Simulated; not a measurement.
Deforming ZrS

```
Zr S
1.0
     0.00000    2.62500    2.62500
     2.62500    0.00000    2.62500
     2.62500    2.62500    0.00000
Zr S
1 1
Direct
  0.00000 0.00000 0.00000
  0.50000 0.50000 0.50000
```

Atoms are numbered in the order listed.

The cell is COD entry 9008781, as deposited and not checked against the literature; nothing was relaxed. It differs from other determinations.

Level of theory: DFT, PBE, all-electron LAPW, scalar-relativistic.

The runs use a Γ-centred 9×9×9 k mesh, Fermi–Dirac smearing of 0.03 eV, basis error target 0.5 meV/atom, no spin polarisation.

The unchanged cell is at -1.66 GPa, so energy changes include a term −P ΔV where the volume moves.

In a metal, stresses and small energies carry noise from the k mesh.

x, y and z are the Cartesian axes of the cell as listed; fractional coordinates follow a strain, and an engineering shear is twice the off-diagonal strain component.

One change gave: energy change +18 meV/atom; stress change (xx, yy, zz, yz, xz, xy) 4.01, 4.01, -5.92, 0.00, 0.00, 0.00 GPa, compression positive. Which change was it?
A. z strained by +3 % at fixed volume
B. x and y strained by +1.5 %, z held
C. atom 2 (S) moved by (0.0173, 0.0173, 0.0173) Å

A. For x and y strained by +1.5 %, z held: energy change +14 meV/atom; stress change (xx, yy, zz, yz, xz, xy) -4.61, -4.61, -1.10, 0.00, 0.00, 0.00 GPa, compression positive. For atom 2 (S) moved by (0.0173, 0.0173, 0.0173) Å: energy change under 1 meV/atom; stress change (xx, yy, zz, yz, xz, xy) 0.05, 0.05, 0.05, -0.02, -0.02, -0.02 GPa, compression positive; change of the force on S2 (-0.076, -0.076, -0.076) eV/Å.

What force constant does this one finite step give for S2 along its displacement (all its periodic images move with it)?

k = −ΔF·u/|u|² = 4.41 eV/Å², so the force pulls the atom back.

Cost: 4 timed runs behind this (inputs of 2 atoms) took 4.9 to 9.5 s of wall time each, on one thread of AMD EPYC 9R45 (Zen 5), where recorded. Some hosts were shared, so the times are rough. The program was a development build.
